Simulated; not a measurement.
Runs of the program on AlAs. Symmetry: F-43m, No. 216, cubic system. The conventional cell has a = 5.661 Å, b = 5.661 Å, c = 5.661 Å, α = 90.00°, β = 90.00°, γ = 90.00°. Around As (site symmetry -43m) lie 4 Al at 2.45 Å. Al (site symmetry -43m) is surrounded by 4 As at 2.45 Å.

```csv
task,level,potentials or basis,cell,cutoff (eV),gap on the mesh (eV),pressure (GPa),V0 of scaled cells (Å³/atom),relaxed volume (Å³/atom),B0 (GPa)
equation of state,revPBE+D3(BJ),built-in PAW,as given,420,-,-,22.36,-,76
relaxation of cell and atoms,PBEsol+D4,built-in PAW,relaxed,420,(a),0.0,-,(b),-
equation of state,LDA,JTH PAW LDA,as given,1350,-,-,22.27,-,76
equation of state,BLYP+D4,built-in PAW,as given,420,-,-,22.66,-,72
relaxation of cell and atoms,SVWN5,built-in PAW,relaxed,420,1.32,0.0,-,(c),-
```

Alike in all rows: no spin polarisation; k mesh 8 × 8 × 8; smearing fermi-dirac 0.05 eV.

Fill in the values left out.

(a) 1.31; (b) 22.45; (c) 22.28.

Caveats: the potentials were made for another functional, which shifts forces and pressure (some runs); the plane-wave basis is chosen anew once the cell has moved, so the energies of steps on either side of that aren't comparable (some runs); the PAW data sets come from PBE, with cores solved anew for the run's functional, which leaves a small shift of forces and pressure (some runs).

A k mesh can miss the band edges, and the runs leave out spin-orbit coupling on As.

Runs at the PBE level aren't shown here.

Wall times with 2 atoms in the input: SVWN5 cell relaxation, 12 s; PBEsol+D4 cell relaxation, 18 s; revPBE+D3(BJ) equation of state, 23 s; BLYP+D4 equation of state, 24 s; LDA equation of state, 81 s. They ran on 2 threads of Intel Xeon at 2.5 GHz (Skylake/Cascade Lake). The times give a sense of scale, and aren't a controlled comparison. The hosts were shared, so the times are rough. The program was a development build.
